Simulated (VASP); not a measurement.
# InAgTe₂: molecular dynamics at constant energy

InAgTe₂, I-42d (no. 122), 8 atoms in the cell. PBE, molecular dynamics; PAW potentials Te, In, Ag (PBE set).

Ensemble: NVE; Starting temperature (K): 1000.

## Input

INCAR:
```
SYSTEM = InAgTe2
GGA      = PE             ! functional
PREC     = Normal         ! precision mode
ENCUT    = 250            ! plane-wave cutoff, eV
EDIFF    = 1E-6           ! SCF threshold, eV
NELMIN   = 4            
NELM     = 60             ! most SCF steps
ALGO     = Normal         ! electronic algorithm
LREAL    = Auto         
LASPH    = .True.         ! aspherical terms in the spheres
ISMEAR   = 0              ! smearing method
SIGMA    = 0.05           ! smearing width, eV
ISYM     = 0            
LWAVE    = .False.        ! write WAVECAR
LCHARG   = .False.        ! write CHGCAR
IBRION   = 0              ! ionic algorithm
NSW      = 60             ! ionic steps
POTIM    = 4.0            ! step
TEBEG    = 1000         
ISIF     = 2              ! what is computed and relaxed
RANDOM_SEED= 604552 0 0   
MDALGO   = 2            
SMASS    = -3           
KPAR     = 2             
```

KPOINTS:
```
k-points
0
Monkhorst-Pack
  2 2 2
```

POSCAR:
```
InAgTe2
1.0
   -3.2336000000      3.2336000000      6.3165500000
    3.2336000000     -3.2336000000      6.3165500000
    3.2336000000      3.2336000000     -6.3165500000
Te In Ag
4 2 2
Direct
    0.1368000000      0.6250000000      0.0118000000
    0.8750000000      0.8632000000      0.4882000000
    0.6132000000      0.1250000000      0.9882000000
    0.3750000000      0.3868000000      0.5118000000
    0.2500000000      0.7500000000      0.5000000000
    0.5000000000      0.5000000000      0.0000000000
    0.7500000000      0.2500000000      0.5000000000
    0.0000000000      0.0000000000      0.0000000000
```

Commands:
```
cat potpaw_PBE.64/Te/POTCAR potpaw_PBE.64/In/POTCAR potpaw_PBE.64/Ag/POTCAR > POTCAR
mpirun -np 2 vasp_std > vasp.out
```

## Result

- Rise of the mean potential energy above the start (meV/atom): 40.6
- Mean temperature (K): 642
- Standard error of the mean temperature (K): 46.6
- Electronic steps per ionic step after the first: 4.1

Course of the run:

| Time (fs) | Temperature (K) | Potential energy less the first (meV/atom) |
|---|---|---|
| 4 | 999 | 0.0 |
| 24 | 814 | 21.1 |
| 40 | 589 | 46.6 |
| 60 | 603 | 45.0 |
| 76 | 761 | 27.1 |
| 96 | 814 | 21.0 |
| 112 | 690 | 35.2 |
| 132 | 482 | 58.8 |
| 148 | 404 | 67.6 |
| 168 | 490 | 57.9 |
| 184 | 623 | 42.8 |
| 204 | 692 | 35.0 |
| 220 | 620 | 43.1 |
| 240 | 441 | 63.3 |

The mean temperature lies below the starting 1000 K, since the atoms start on their sites and part of their kinetic energy turns into potential energy.

REPORT:
```
MDALGO =   2
               SCALING =       0
                 CNEXP =     9.000   14.000
           RANDOM_SEED =            604552                0                0

   original number of atomic DOF:         21
   number of independent constraints:      0
   number of active DOF:                  21

========================================
         MD step No.       1
========================================

  Atomic velocities initialized by STEP_tb

  >Energies
                    E_tot             E_pot             E_kin               EPS                ES
   e_b>   -0.24196723E+02   -0.25100934E+02    0.90421112E+00    0.00000000E+00    0.00000000E+00

  >Temperature
               T_sim     T_inst
   tmprt>   1000.000    999.321

  >Thermostat:
           s(n+1) sdot(n+1)      s(n)   sdot(n)        Qs
   s_b>   0.00000   0.00000   0.00000   0.00000  -3.00000

           RANDOM_SEED =            604552               48                0

[... steps left out ...]

========================================
         MD step No.      60
========================================

  >Energies
                    E_tot             E_pot             E_kin               EPS                ES
   e_b>   -0.24194885E+02   -0.24594308E+02    0.39942298E+00    0.00000000E+00    0.00000000E+00

  >Temperature
               T_sim     T_inst
   tmprt>   1000.000    441.436

  >Thermostat:
           s(n+1) sdot(n+1)      s(n)   sdot(n)        Qs
   s_b>   0.00000   0.00000   0.00000   0.00000  -3.00000

           RANDOM_SEED =            604552               48                0
```

OSZICAR:
```
N       E                     dE             d eps       ncg     rms          rms(c)
DAV:   1     0.196409226542E+03    0.19641E+03   -0.13487E+04   248   0.754E+02
DAV:   2    -0.139919857036E+02   -0.21040E+03   -0.20471E+03   314   0.179E+02
DAV:   3    -0.255244061883E+02   -0.11532E+02   -0.11453E+02   304   0.448E+01
DAV:   4    -0.257726018580E+02   -0.24820E+00   -0.24799E+00   315   0.719E+00
DAV:   5    -0.257762651062E+02   -0.36632E-02   -0.36610E-02   304   0.837E-01    0.113E+01
DAV:   6    -0.251620498934E+02    0.61422E+00   -0.19408E+00   262   0.145E+01    0.768E+00
DAV:   7    -0.251091408269E+02    0.52909E-01   -0.79780E-01   276   0.373E+00    0.358E+00
DAV:   8    -0.251014484319E+02    0.76924E-02   -0.34902E-02   304   0.101E+00    0.144E+00
DAV:   9    -0.251000867859E+02    0.13616E-02   -0.10962E-02   276   0.550E-01    0.528E-01
DAV:  10    -0.251008751874E+02   -0.78840E-03   -0.39934E-03   284   0.350E-01    0.716E-02
DAV:  11    -0.251008659109E+02    0.92765E-05   -0.51364E-04   297   0.128E-01    0.770E-02
DAV:  12    -0.251009106028E+02   -0.44692E-04   -0.71621E-05   312   0.352E-02    0.290E-02
[... left out ...]
     58 T=   516. E= -.24194979E+02 F= -.24662136E+02 E0= -.24662136E+02  EK= 0.46716E+00 SP= 0.00E+00 SK= 0.00E+00
     59 T=   478. E= -.24194986E+02 F= -.24627719E+02 E0= -.24627719E+02  EK= 0.43273E+00 SP= 0.00E+00 SK= 0.00E+00
[... last step whole ...]
       N       E                     dE             d eps       ncg     rms          rms(c)
DAV:   1    -0.245942982604E+02    0.33421E-01   -0.44201E-03   378   0.113E+00    0.854E-03
DAV:   2    -0.245943088383E+02   -0.10578E-04   -0.13095E-04   269   0.569E-02    0.930E-03
DAV:   3    -0.245943085843E+02    0.25399E-06   -0.16665E-06   201   0.114E-02    0.682E-03
DAV:   4    -0.245943083404E+02    0.24393E-06   -0.57506E-07   180   0.596E-03
     60 T=   441. E= -.24194885E+02 F= -.24594308E+02 E0= -.24594308E+02  EK= 0.39942E+00 SP= 0.00E+00 SK= 0.00E+00
```

Limits: 240 fs of 8 atoms are too short for converged averages; the cell is only 4.6 Å across, so each atom moves in step with near copies of itself.

VASP 6.6.1 took 219 s on 2 cores (AMD EPYC 7R13 (Zen 3)), a shared host.
